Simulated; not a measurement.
**MgTi under changes of volume**

One of the cells (19.728 Å³/atom); the others are scaled copies at fixed shape and fractional positions:

```xyz
8
Lattice="6.1382 0.0000 0.0000 -3.0691 5.3159 0.0000 0.0000 0.0000 4.8368" Properties=species:S:1:pos:R:3 pbc="T T T"
Ti   -1.7001    4.5254    2.4184
Ti    0.0000    1.5809    2.4184
Ti    1.7001    4.5254    2.4184
Ti    0.0000    0.0000    0.0000
Mg    3.0691    1.7720    2.4184
Mg    0.0000    5.2499    0.0000
Mg    1.4774    2.6909    0.0000
Mg   -1.4774    2.6909    0.0000
```

The cell comes from a database or a generator and needn't be the stable form of this composition.

- Program: an electronic-structure code
- Functional: PBE
- Potentials or basis: built-in PAW
- Cutoff: 420 eV (not typed: the program's choice for these potentials)
- k mesh: 5 × 5 × 6
- Occupations: fermi-dirac, width 0.05 eV
- Spin: no spin polarisation

```csv
volume (Å³/atom),energy over the lowest point (meV/atom),pressure (GPa),largest force (eV/Å)
18.544,?,?,?
18.939,4.56,2.5,0.059
19.333,0.50,1.0,0.039
19.728,0.00,-0.4,0.090
20.123,2.74,-1.7,0.160
20.517,8.42,-2.8,0.227
20.912,16.79,-3.9,0.291
```

**Question.** What does the run at 18.544 Å³/atom give?

**Answer.** Energy over the lowest point 12.53 meV/atom; pressure 4.1 GPa; largest force 0.139 eV/Å.

Worked out: A Birch-Murnaghan fit of order 3 (a polynomial in V^(-2/3)) to the other rows has its minimum at 19.59 Å³/atom with B0 = V·E''(V) = 67 GPa and B' = 3.7 at fixed shape and positions, which overstates the stiffness. It gives 12.56 meV/atom at 18.544 Å³/atom, against the run's 12.53, and -dE/dV = 4.1 GPa, against 4.1.

Energies are extrapolated to zero smearing.

Timing: 7 timed runs behind this (PBE single point; inputs of 8 atoms) took 3.6 to 5.3 s of wall time each (median 3.7 s), on 4 threads of Arm Neoverse V1. Launch command: `dft run input.yaml --threads 4 --pin off --max-ram 10240MiB --backend cpu --events-out ev --progress --plain --runs-dir out`. The hosts were shared with other jobs. The program was a development build.
